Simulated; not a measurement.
LaS: frozen-core PAW against all-electron methods

```
La S
1.0
     0.00000    2.94160    2.94160
     2.94160    0.00000    2.94160
     2.94160    2.94160    0.00000
La S
1 1
Cartesian
  0.0000 0.0000 0.0000
  2.9416 2.9416 2.9416
```

Atoms are numbered in the order listed.

Structure from Materials Project entry mp-2350 (possibly hypothetical), not relaxed further.

No spin–orbit coupling, which matters for the heavy atoms here.

Methods: DFT, r2SCAN, PAW with the program's default frozen-core files, scalar-relativistic; DFT, r2SCAN, all-electron PAW with datasets made for the crystal, scalar-relativistic; DFT, r2SCAN, all-electron LAPW, scalar-relativistic.

For PAW: a Γ-centred 11×11×11 k mesh, Fermi–Dirac smearing of 0.05 eV, cutoff 500 eV, no spin polarisation; the PAW files were made with PBE, and the program remakes their frozen cores for this functional. The crystal-made all-electron datasets (AE datasets) take a cutoff of 280 eV at this cell. LAPW targets a basis error of 0.5 meV/atom. The runs share mesh, smearing and spin set-up. Plane-wave (PAW) pressures include the program's estimate of the Pulay term.

Stress and pressure are positive in compression.

Levels count from the Fermi level.

| quantity | PAW | AE datasets | LAPW |
| --- | --- | --- | --- |
| pressure (GPa) | 0.26 | 0.29 | 0.29 |
| highest filled level at L (eV) | -5.148 | -5.151 | -5.151 |
| lowest empty level at L (eV) | 1.230 | 1.244 | 1.244 |
| highest filled level at X (eV) | -1.881 | -1.883 | -1.883 |
| lowest empty level at X (eV) | 1.833 | 1.856 | 1.856 |
| highest filled level at U (eV) | -0.495 | -0.496 | -0.496 |
| lowest empty level at U (eV) | 1.579 | 1.596 | 1.596 |

PAW's pressure differs from the LAPW value by -0.03 GPa. Datasets made for the crystal and LAPW share parts of one code, so their agreement isn't an independent check.

Cost: 3 timed runs behind this (inputs of 2 atoms) needed 19 to 29 s of wall time each, on one thread (processor not recorded). The program was a development build.
